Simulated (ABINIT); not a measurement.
The system is ZrO2.

```
Zr O
1.0
     0.00000    2.54507    2.54507
     2.54507    0.00000    2.54507
     2.54507    2.54507    0.00000
Zr O
1 2
Cartesian
  0.0000 0.0000 0.0000
  3.8176 3.8176 3.8176
  1.2725 1.2725 1.2725
```

Measurements of this composition are mostly on another form, of space group No. 14.

Base run:

- Program: ABINIT 10.8.3 (patched build)
- Functional: PBE
- Potentials or basis: JTH PAW PBE v2.0
- Cutoff: 626 eV
- k mesh: 9 × 9 × 9
- Occupations: fermi-dirac, width 0.05 eV
- Spin: no spin polarisation

Its results: band gap on the k mesh 3.40 eV, indirect (least direct gap 3.89 eV); pressure 3.1 GPa.

Question: After a change of settings the same cell gave: band gap on the k mesh 3.29 eV, indirect (least direct gap 3.78 eV); pressure -10.1 GPa. Which change was it?
A. functional from PBE to r2SCAN; cutoff from 626 eV to 762 eV; fine-grid cutoff from 1224.51 eV to 1360.57 eV
B. functional from PBE to PBEsol
C. functional from PBE to LDA; potentials or basis from JTH PAW PBE v2.0 to JTH PAW LDA v2.0

Answer: C.

Caveats: an odd mesh through Γ misses points on the zone boundary, where band edges often lie (some runs).

Wall time of the runs with 3 atoms in the input: PBE single point, 22 s; LDA band structure, 48 s; PBEsol band structure, 55 s; r2SCAN band structure, 4.7 min. They ran on one thread of Arm Neoverse V2. Launch command: `abinit run.abi > log 2>&1`. The times give a sense of scale, and aren't a controlled comparison. The hosts were shared with other jobs, which can slow a run.
